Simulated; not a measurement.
**Al3NO3: the band gap up the ladder of functionals**

One table from this session's results is given with a row withheld; the runs are named, their logs left out.

The runs shown are made with an electronic-structure code. PAW datasets, plane waves. Spin-unpolarised throughout; all numbers are computed.

### The system as given

The cell was relaxed beforehand with r2SCAN.

Space group R-3m (No. 166), trigonal; conventional cell a = 5.617 Å, c = 13.953 Å, 9.08 Å³ an atom. Near Al stand 1 N at 1.81 Å and 3 O at 1.84 Å; near Al stand 6 O at 1.92 Å; near Al stand 2 N at 1.90 Å and 4 O at 1.97 Å; near N stand 4 Al at 1.81–1.90 Å; near O stand 4 Al at 1.84–1.97 Å.

Structure file:

```cif
data_structure
_symmetry_space_group_name_H-M 'R-3m:H'
_symmetry_Int_Tables_number 166
_cell_length_a 5.6167
_cell_length_b 5.6167
_cell_length_c 13.9532
_cell_angle_alpha 90.000
_cell_angle_beta 90.000
_cell_angle_gamma 120.000
_cell_volume 381.21
loop_
_atom_site_label
_atom_site_type_symbol
_atom_site_symmetry_multiplicity
_atom_site_Wyckoff_symbol
_atom_site_fract_x
_atom_site_fract_y
_atom_site_fract_z
_atom_site_occupancy
Al1 Al 6 c 0.00000 0.00000 0.86754 1
Al2 Al 3 b 0.66667 0.33333 0.83333 1
Al3 Al 9 e 0.50000 0.50000 0.00000 1
N1 N 6 c 0.33333 0.66667 0.92908 1
O1 O 18 h 0.50874 0.49126 0.75070 1
```

Set-up of the first run:

input.yaml

```yaml
crystal:
  lattice:
    - [2.8083280373, 1.6213889483, 4.6510536705]
    - [-2.8083280373, 1.6213889483, 4.6510536705]
    - [0.0, -3.2427778967, 4.6510536705]
  atoms:
    - { symbol: Al, position: [0.8675358322, 0.8675358322, 0.8675358322] }
    - { symbol: Al, position: [0.1324641678, 0.1324641678, 0.1324641678] }
    - { symbol: Al, position: [0.5, 0.5, 0.5] }
    - { symbol: Al, position: [0.5, 0.0, 0.5] }
    - { symbol: Al, position: [0.5, 0.5, 0.0] }
    - { symbol: Al, position: [0.0, 0.5, 0.5] }
    - { symbol: "N", position: [0.2624085022, 0.2624085022, 0.2624085022] }
    - { symbol: "N", position: [0.7375914978, 0.7375914978, 0.7375914978] }
    - { symbol: O, position: [0.2594408324, 0.7332158787, 0.2594408324] }
    - { symbol: O, position: [0.2594408324, 0.2594408324, 0.7332158787] }
    - { symbol: O, position: [0.7332158787, 0.2594408324, 0.2594408324] }
    - { symbol: O, position: [0.7405591676, 0.2667841213, 0.7405591676] }
    - { symbol: O, position: [0.7405591676, 0.7405591676, 0.2667841213] }
    - { symbol: O, position: [0.2667841213, 0.7405591676, 0.7405591676] }
kpoints:
  mp_grid: { grid: [6, 6, 6] }
  band_path:
    path:
      - [[0.0, 0.0, 0.0], [0.5, 0.5, 0.5], [0.7523155315003, 0.2476844684997, 0.5]]
      - [[0.5, -0.2476844684997, 0.2476844684997], [0.5, 1.000249551213e-17, -5.967174019482e-17], [0.0, 0.0, 0.0], [0.3738422342498, -0.3738422342498, -4.513599718683e-19]]
      - [[0.6261577657502, 8.745770127414e-18, 0.3738422342498], [0.5, -4.522989103078e-17, 0.5], [0.0, 0.0, 0.0]]
    npoints: 10
hamiltonian:
  xc: pbe
scf:
  occupations: { method: fermi_dirac, width: 0.02 }
  n_extra_bands: 7
output:
  forces: true
  stress: true
  eigenvalues: true
```

Steps of the session up to this table: PBE bands along the symmetry lines; r2SCAN at the same geometry; HSE06; PBE0 at the same geometry.

One of the session's tables, all rows but one given; the rest of the session is left out.

| level | gap (eV) |
| --- | --- |
| PBE | 4.28 |
| r2SCAN | 5.00 |
| HSE06 | 5.86 |
| PBE0 | ? |

Estimate the missing values for PBE0.

**Answer.** gap (eV): 6.60. In the column «gap (eV)» it is the highest.

Meshes: PBE 6×6×6, r2SCAN 6×6×6, HSE06 4×4×4, PBE0 4×4×4

In words: The gap runs from 4.28 eV (PBE) to 6.60 eV (PBE0). PBE reaches 73 % of the HSE06 value, and r2SCAN 85 %. PBE0 lies 0.74 eV above HSE06, which differs from it by screening the long-range exchange.

Limits of these values: Warnings in the runs' records: stress scf threshold loose, stress exchange threshold loose.

Wall times with 14 atoms in the input: PBE band structure, 6.7 s; r2SCAN single point, 9.4 s; HSE06 single point, 51 s; PBE0 single point, 54 s. They ran on one NVIDIA H100 GPU, with 2 threads of AMD EPYC 7R13 (Zen 3). The times give a sense of scale, and aren't a controlled comparison. The hosts were shared, so the times are rough. The program was a development build.
